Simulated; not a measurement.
How settings move the results for Th

```
Th
1.0
    -2.05500    2.05500    2.05500
     2.05500   -2.05500    2.05500
     2.05500    2.05500   -2.05500
Th
1
Cartesian
  0.0000 0.0000 0.0000
```

The conventional cell has a = 4.110 Å, b = 4.110 Å, c = 4.110 Å, α = 90.00°, β = 90.00°, γ = 90.00°. Around Th (atom 1) lie 8 Th at 3.56 Å.

The geometry is COD entry 9008553, unchecked; take it as a test cell.

Spin–orbit coupling is left out, though it moves levels of the heavy atoms by tenths of an eV or more.

These are results of an electronic-structure code, DFT, PBE, all-electron LAPW, scalar-relativistic, not measurements.

Numerical set-up: a Γ-centred 13×13×13 k mesh, Fermi–Dirac smearing of 0.03 eV, basis error target 0.5 meV/atom, no spin polarisation. One setting is then changed at a time.

| LAPW cutoff (eV) | free energy less the base's (meV/atom) | P (GPa) |
| --- | --- | --- |
| 142 (base) | 0.0 | -3.65 |
| 90 | 5.7 | -3.62 |
| 120 | 0.6 | -3.65 |
| 180 | -0.1 | -3.65 |
| 320 | -0.1 | -3.65 |

Time and hardware: 5 timed runs behind this took 5.1 to 15 s of wall time each (median 6.9 s), on one thread (processor not recorded). The program was a development build.
